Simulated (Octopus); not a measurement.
Write the native input for Octopus 16.4 that does the following.

- Task: single point
- Functional: PBE
- Potentials or basis: pseudodojo_pbe (PseudoDojo 0.5, PBE)
- Grid spacing: 0.126 Å
- k mesh: 6 × 6 × 6
- Occupations: fermi-dirac, width 0.05 eV
- Spin: no spin polarisation
- Eigensolver: chebyshev_filter
- k-point symmetries used: yes
- ConvRelDens: 3e-07
- ExtraStates: 6
- DerivativesOrder: 8

The system is KI.

```
I K
1.0
     4.29120    0.00000    0.00000
     0.00000    4.29120    0.00000
     0.00000    0.00000    4.29120
I K
1 1
Direct
  0.50744 0.48678 0.49268
  0.00179 0.00692 0.00960
```

The cell comes from a database or a generator and needn't be the stable form of this composition.

The cell isn't the ideal one: atoms moved at random, drawn with an rms of 0.05 Å.

One way to write it, as run:

inp

```
CalculationMode = gs
UnitsOutput = eV_Angstrom
PeriodicDimensions = 3
ExperimentalFeatures = yes
PseudopotentialSet = pseudodojo_pbe
%LatticeParameters
 1*angstrom | 1*angstrom | 1*angstrom
%
%LatticeVectors
 4.29119666 | 0 | 0
 0 | 4.29119666 | 0
 0 | 0 | 4.29119666
%
%ReducedCoordinates
 "I" | 0.507442 | 0.486777 | 0.492684
 "K" | 0.001792 | 0.006923 | 0.0096
%
%Spacing
 0.12621167*angstrom | 0.12621167*angstrom | 0.12621167*angstrom
%
DerivativesOrder = 8
%KPointsGrid
 6 | 6 | 6
%
KPointsUseSymmetries = yes
XCFunctional = gga_x_pbe + gga_c_pbe
SmearingFunction = fermi_dirac
Smearing = 0.05*eV
ExtraStates = 6
Eigensolver = chebyshev_filter
ConvRelDens = 3e-7
MaximumIter = 120
```

Potentials or basis: pseudodojo_pbe (PseudoDojo 0.5, PBE).

Launch:

```bash
$ OMP_NUM_THREADS=1 octopus > out.log
```

It gave:

The largest force is 0.067 eV/Å and the band gap on the k mesh is 3.33 eV, indirect (least direct gap 3.69 eV).

Caveat: spin-orbit coupling is left out, which moves the levels of the heavy elements.

Wall time 19 min on 1 thread of Arm Neoverse V2, on a shared host, peak memory 2.7 GiB.
